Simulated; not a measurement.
**What is wrong with this input? (TiRh)**

The input below was meant for crystalline TiRh, with PBE, plane waves and PAW.

```yaml
crystal:
  lattice:
    - [5.8868809491, 0.0, 0.0]
    - [0.0, 5.8868809491, 0.0]
    - [0.0, 0.0, 5.8868809491]
  atoms:
    - { symbol: Ti, position: [0.5, 0.5, 0.5] }
    - { symbol: Rh, position: [0.0, 0.0, 0.0] }
basis:
  ecutwfc: 420
kpoints:
  mp_grid: { grid: [4, 4, 4] }
hamiltonian:
  xc: pbe
scf:
  occupations: { method: gaussian, width: 0.1 }
output:
  forces: true
  stress: true
  eigenvalues: true
```

From the log (HF is the Harris–Foulkes energy, dr2 the density residual in eV):

```text
band count auto-derived: 21, from the close of a first SCF at 19 (N_el = 29.0; filled up to band 15; 19 by the electrons, moments and atoms)
Pseudopotential: Ti, paw, valence charge 12, recommended cutoff 420 eV (normal)
Pseudopotential: Rh, paw, valence charge 17, recommended cutoff 420 eV (normal)
Crystal: 2 atoms, lattice volume = 204.012 Å³
Basis set: ecut = 420 eV, 3911 PW (Γ), exchange–correlation on 80×80×80 points (8 copies of the dense FFT grid, shifted against one another)
Bands: 19, of which v1, the nominal top of the filled ones, is band 15 counted from 1 (14 counted from 0)
Symmetry: 48 space group operations
Space group: Pm-3m (ITA 221), of the structure as read, at distance tolerance 5.9e-5 Å
k-points: 10 of 64
Initial density: superposition of atomic densities, corrected by the library's trained network
SCF iter   1: HF=-8891.116668 eV  Δρ=5.02e-2  dr2=1.51e1
SCF iter   2: HF=-8893.886307 eV  Δρ=3.21e-1  dr2=5.95e2  recentre
SCF iter   3: HF=-8891.022095 eV  Δρ=4.20e-2  dr2=1.05e1
SCF iter   4: HF=-8890.914604 eV  Δρ=1.79e-2  dr2=1.97e0
   ...
SCF iter  16: HF=-8890.916575 eV  Δρ=2.28e-5  dr2=2.03e-6
SCF iter  17: HF=-8890.916575 eV  Δρ=4.91e-6  dr2=1.20e-7
SCF iter  18: F=-8890.916575 eV  HF=-8890.916575 eV  Δρ=7.76e-7  dr2=2.38e-9
SCF 1, on 19 bands, converged in 18 iterations: F = -8890.916575 eV; the run's SCF on all bands comes behind
The result of the SCF on 19 bands, without a stress, told ahead of the SCF on all bands, whose result is the run's:
SCF converged after 18 iterations
Free energy (F): -8890.916575 eV
E sigma→0 (E₀):  -8890.833685 eV
Entropy (-TS):   -0.165780 eV (-82.890 meV/atom)
Fermi energy:    -0.536617 eV
--- Forces (eV/Å), atoms counted from 1 ---
  atom   1  Ti     0.00000000    -0.00000000    -0.00000000
  atom   2  Rh    -0.00000000     0.00000000    -0.00000000
```

**Question.** What is the cause?
A. A cutoff meant in rydberg typed as eV
B. A smearing that washes the moments out
C. A total moment locked at a wrong value
D. Lattice vectors in bohr read as angstrom
E. No spin polarisation on a magnet

**Answer.** D. Every length is 1.89 times too long, so the atoms are nearly free. The cure is the vectors in angstrom.

The change to the input (which also takes the mesh of the reference run):

```diff
 crystal:
   lattice:
-    - [5.8868809491, 0.0, 0.0]
-    - [0.0, 5.8868809491, 0.0]
-    - [0.0, 0.0, 5.8868809491]
+    - [3.115202, 0.0, 0.0]
+    - [0.0, 3.115202, 0.0]
+    - [0.0, 0.0, 3.115202]
 kpoints:
-  mp_grid: { grid: [4, 4, 4] }
+  mp_grid: { grid: [14, 14, 14] }
```

Result of the mended run: a pressure of -1.00 GPa, no gap. The faulty run's energy lay 6.58 eV per atom higher.

Of two timed runs behind this (PBE single point; inputs of 2 atoms), the shorter took 2.3 s of wall time and the longer 3 s, on 2 threads (processor not recorded). The program was a development build.
